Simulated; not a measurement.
Runs of the program on InSe. It takes space group R3m (No. 160, trigonal). The conventional cell has a = 4.000 Å, b = 4.000 Å, c = 25.320 Å, α = 90.00°, β = 90.00°, γ = 120.00°. In (site symmetry 3m) has 3 Se at 2.63 Å and 1 In at 2.82 Å as nearest neighbours. In (site symmetry 3m) has 3 Se at 2.64 Å and 1 In at 2.82 Å as nearest neighbours. Se (site symmetry 3m) has 3 In at 2.63 Å as nearest neighbours. Around Se (site symmetry 3m) lie 3 In at 2.64 Å.

```tsv
level	cell	target pressure (GPa)	gap on the mesh (eV)	pressure (GPa)	relaxed volume (Å³/atom)	largest force (eV/Å)
LDA	relaxed	-	0.20	0.0	27.80	-
PBEsol	relaxed to 2 GPa	2	(a)	2.0	-	0.01
PBEsol	relaxed	-	0.37	0.0	29.33	-
PBEsol	relaxed	0	0.37	0.0	29.33	-
PBEsol	relaxed to 10 GPa	10	0.69	10.0	-	-
PBEsol	relaxed to 5 GPa	5	(b)	5.0	-	-
PBEsol	relaxed to 20 GPa	20	0.36	20.0	-	-
RPBE	relaxed	-	1.06	0.0	39.10	0.01
```

Alike in all rows: task relaxation of cell and atoms; potentials or basis built-in PAW; no spin polarisation; k mesh 8 × 8 × 8; cutoff (eV) 420; smearing fermi-dirac 0.05 eV.

Q: Fill in the values left out.

A: (a) 0.35; (b) 0.58.

Caveats: the plane-wave basis is chosen anew once the cell has moved, so the energies of steps on either side of that aren't comparable; spin-orbit coupling is left out, which moves the levels of the heavy elements; the PAW data sets come from PBE, with cores solved anew for the run's functional, which leaves a small shift of forces and pressure; the volume moved by over 15 % (some runs).

A k mesh can miss the band edges, and the runs leave out spin-orbit coupling on In, Se.

Runs at the PBE level aren't shown here.

Wall-clock times with 4 atoms in the input: PBEsol cell relaxation (6 runs), 1.7 to 2.4 min each; LDA cell relaxation, 2.5 min; RPBE cell relaxation, 5.3 min. They ran on 2 threads of AMD EPYC 7R43 (Zen 3). Launch command: `dft run input.yaml --threads 2 --pin off --max-ram 5632MiB --backend cpu --events-out ev --progress --plain --runs-dir out`. The times give a sense of scale, and aren't a controlled comparison. The hosts were shared, so the times are rough. The program was a development build.
